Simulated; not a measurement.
The system is SnSb (Stistaite).

```
Sb Sn
1.0
     2.15341    1.24327    3.57375
    -2.15341    1.24327    3.57375
     0.00000   -2.48655    3.57375
Sb Sn
1 1
Direct
  0.50000 0.50000 0.50000
  0.00000 0.00000 0.00000
```

```yaml
Program: an electronic-structure code
Task: relaxation of cell and atoms
Functional: BLYP
Potentials_or_basis: all-electron LAPW, scalar-relativistic
Basis_error_allowed: 0.001 eV/atom
k_mesh: 8 × 8 × 8
Occupations: fermi-dirac, width 0.05 eV
Spin: no spin polarisation
```

At the start: volume 28.70 Å³/atom.

**Question.** Where does the relaxation end?

**Answer.** Over 5 steps the energy falls by 61.9 meV/atom and the volume is 32.31 Å³/atom (+12.6 %); space group Fm-3m (No. 225, to 0.05 Å).

Step by step:
```
step  energy change (eV)  largest force (eV/Å)  volume (Å³)
   1              0.0000                0.0000        57.41
   2             -0.1226                0.0000        65.37
   3             -0.1237                0.0000        64.77
   4             -0.1238                0.0000        64.63
   5             -0.1238                0.0000        64.63
```

Final structure:
```xyz
2
Lattice="2.2523 1.3003 3.6777 -2.2523 1.3003 3.6777 0.0000 -2.6007 3.6777" Properties=species:S:1:pos:R:3 pbc="T T T"
Sb    0.0000    0.0000    5.5166
Sn    0.0000    0.0000    0.0000
```

Cost: the BLYP cell relaxation behind this (2 atoms in its input) took 23 s (wall time) on one thread of AMD EPYC 9R45 (Zen 5), with a peak memory of 0.49 GiB. The command was `dft run input.yaml --threads 1 --pin off --max-ram 3072MiB --backend cpu --events-out ev --progress --plain --runs-dir out`. The host was shared with other jobs. The program was a development build.
